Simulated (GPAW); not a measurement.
# TaCo3: equation of state with r2SCAN

The system is TaCo3.

```
Ta Co
1.0
     3.67000    0.00000    0.00000
     0.00000    3.67000    0.00000
     0.00000    0.00000    3.67000
Ta Co
1 3
Direct
  0.00000 0.00000 0.00000
  0.50000 0.50000 0.00000
  0.50000 0.00000 0.50000
  0.00000 0.50000 0.50000
```

```yaml
Program: GPAW 26.7.0
Task: equation of state
Functional: r2SCAN
Potentials_or_basis: GPAW PAW data sets (gpaw-data 1.2.1)
Cutoff: 600 eV
Basis: pw
k_mesh: 6 × 6 × 6
Occupations: fermi-dirac, width 0.05 eV
Spin: collinear spin, ferromagnetic start
Starting_moments: "[0.0, 2.0, 2.0, 2.0] μB"
Maxiter: 150
Eos_scales: "[0.94, 0.96, 0.98, 1.0, 1.02, 1.04, 1.06]"
```

```
Equilibrium volume : 11.94 Å³/atom (rough: see the caveat)
Bulk modulus       : 254 GPa (rough)
```

Energy against volume, from the lowest point:
```
volume (Å³/atom)  energy (meV/atom)
          11.616               6.85
          11.863               0.00
          12.111               1.56
          12.358              10.51
          12.605              26.16
          12.852              47.70
          13.099              74.32
```

Run time: 19 min on 1 thread of Arm Neoverse V2 (shared host), peak memory 1.5 GiB.

Caveat: the PAW data sets were made with another functional, which shifts forces and pressure a little. The run has no spin-orbit coupling, so splittings on Ta are missing.
